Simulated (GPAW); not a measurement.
The system is TiS2.

```xyz
3
Lattice="2.9666 -1.7134 0.0000 2.9666 1.7134 0.0000 -1.9085 0.0000 8.5105" Properties=species:S:1:pos:R:3 pbc="T T T"
Ti    0.0000    0.0000    0.0000
S     2.0475    0.0000    7.1082
S     1.9772    0.0000    1.4023
```

The cell comes from a database or a generator and needn't be the stable form of this composition.

Base run:

```yaml
Program: GPAW 26.7.0
Functional: TB-mBJ
Potentials_or_basis: GPAW PAW data sets for LDA (gpaw-data 1.2.1)
Cutoff: 600 eV
Basis: pw
k_mesh: 6 × 6 × 2
Occupations: fermi-dirac, width 0.05 eV
Spin: no spin polarisation
```

Its results: band gap on the k mesh 0.78 eV, indirect (least direct gap 1.05 eV).

The run is repeated on the same cell with these changes: functional from TB-mBJ to PBEsol; potentials or basis from GPAW PAW data sets for LDA (gpaw-data 1.2.1) to PAW data sets generated in the run's folder for this functional. What comes out?

Band gap on the k mesh 0.08 eV, indirect (least direct gap 0.41 eV).

Caveats: a model potential gives levels but no total energy (some runs).

Wall-clock times with 3 atoms in the input: PBEsol band structure, 85 s on one thread of Intel Xeon Platinum 8375C (Ice Lake); TB-mBJ single point, 2.9 min on one thread of Intel Xeon Platinum 8488C (Sapphire Rapids). This isn't a like-for-like benchmark. The hosts were shared with other jobs.
